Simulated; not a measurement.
SiPbO3: gradients before and after relaxing the atoms

Start: an entry of the Crystallography Open Database (COD), taken as it stands.

Space group P2/c (No. 13); a = 11.2300, b = 7.0800, c = 12.9508 Å, β = 119.57°.

```
site  Wyckoff  site symmetry       x       y       z
 Si1       4g              1  0.5359  0.8746  0.1539
 Si5       4g              1  0.8622  0.5930  0.3914
 Si9       4g              1  0.2494  0.8176  0.9616
Pb13       4g              1  0.1292  0.9333  0.6739
Pb17       4g              1  0.4373  0.6143  0.8469
Pb21       4g              1  0.8010  0.6959  0.0999
 O25       2c             -1  0.0000  0.5000  0.5000
 O27       2f              2  0.5000  0.7751  0.2500
 O29       4g              1  0.8158  0.7542  0.4576
 O33       4g              1  0.3838  0.9403  0.0419
 O37       4g              1  0.6001  0.7125  0.1071
 O41       4g              1  0.6374  0.0558  0.2132
 O45       4g              1  0.8995  0.7065  0.3036
 O49       4g              1  0.2501  0.5735  0.6710
 O53       4g              1  0.2890  0.6272  0.9159
 O57       4g              1  0.1399  0.9503  0.8538
```

One atom of each set is listed.

Computed with an electronic-structure code: DFT, PBE, plane waves and PAW, scalar-relativistic, 420 eV cutoff, Γ-centred 2×3×2 k-points, Fermi–Dirac smearing 0.02 eV.

The largest force at the start is 1.9 eV/Å. Relaxing the ions at fixed cell moves them by 0.134 Å at most (atom 30, O) and 0.063 Å rms.

| site | moved (Å) | first shell before | first shell after | V_zz before (10²¹ V/m²) | η before |
| --- | --- | --- | --- | --- | --- |
| Si1 | 0.024 | 4 O at 1.62–1.67 Å | 4 O at 1.62–1.66 Å | 2.32 | 0.52 |
| Si5 | 0.015 | 4 O at 1.61–1.66 Å | 4 O at 1.61–1.66 Å | 2.85 | 0.88 |
| Si9 | 0.042 | 4 O at 1.60–1.63 Å | 4 O at 1.62–1.65 Å | 1.26 | 0.72 |
| Pb13 | 0.051 | 2 O at 2.28–2.29 Å; also 1 O at 2.60 Å | 6 O at 2.32–2.93 Å | -35.6 | 0.94 |
| Pb17 | 0.042 | 4 O at 2.23–2.48 Å; also 1 O at 3.02 Å | 4 O at 2.30–2.48 Å; also 1 O at 2.94 Å | -34.0 | 0.33 |
| Pb21 | 0.067 | 4 O at 2.30–2.58 Å; also 1 O at 2.95 Å | 4 O at 2.34–2.56 Å; also 1 O at 2.89 Å | -25.7 | 0.63 |
| O29 | 0.134 | 2 Si at 1.61–1.66 Å, angle 153° | 2 Si at 1.65–1.66 Å, angle 146° | 8.72 | 0.27 |
| O45 | 0.050 | 1 Si at 1.61 Å | 1 Si at 1.64 Å | 4.39 | 0.72 |
| O49 | 0.055 | 1 Si at 1.62 Å, 1 Pb at 2.23 Å, angle 136° | 1 Si at 1.61 Å, 1 Pb at 2.30 Å, angle 133° | 5.85 | 0.32 |
| O53 | 0.092 | 1 Si at 1.62 Å, 2 Pb at 2.25–2.47 Å | 1 Si at 1.62 Å | -5.15 | 0.73 |

(1) How do the gradients change?

## Answers

(1) 

| site | V_zz after | η after | change of V_zz |
| --- | --- | --- | --- |
| Si1 | 2.27 | 0.77 | -0.05 |
| Si5 | -3.30 | 0.65 | – |
| Si9 | 1.92 | 0.82 | +0.66 |
| Pb13 | -28.3 | 0.97 | +7.30 |
| Pb17 | -26.1 | 0.20 | +7.93 |
| Pb21 | -19.33 | 0.99 | +6.33 |
| O29 | 8.45 | 0.42 | -0.27 |
| O45 | 4.35 | 0.69 | -0.04 |
| O49 | 5.34 | 0.25 | -0.51 |
| O53 | -5.29 | 0.72 | -0.14 |

The largest change of V_zz along a kept axis is on Pb17, from -34.0 to -26.1. In per cent, |V_zz| changes by -2 to +53 on Si, -25 to -21 on Pb, -9 to +3 on O (all sites that start above 0.5, bar those whose gradient vanishes or changes sign or whose main axis turns by over 40°). Where |V_zz| stays above 0.1 and the axes keep their order, η moves most on Pb21, from 0.63 to 0.99. On Si5 the largest principal value lies along another axis in the second run, so the two V_zz can't be compared directly. The table leaves out 6 of the 16 sites, with |V_zz| up to 9.53; their tensors move by 0.81 at most along any direction. The statements above cover all sites.

Spin–orbit coupling is left out, which by the program's warning shifts gradients at and beside heavy atoms such as Pb by some per cent, and by up to a factor of two.
Before: At this cell the principal stresses reach 6 GPa in size with PBE, which can matter for small gradients.

Cost: of two timed runs behind this (inputs of 60 atoms), the shorter took 46 s of wall time and the longer 2.7 min, on 4 threads of Intel Xeon Platinum 8488C (Sapphire Rapids). Launch command: `dft run input.yaml --threads 4 --pin off --max-ram 8192MiB --backend cpu --events-out ev --progress --plain --runs-dir out`. The hosts were shared, so the times are rough. The program was a development build.
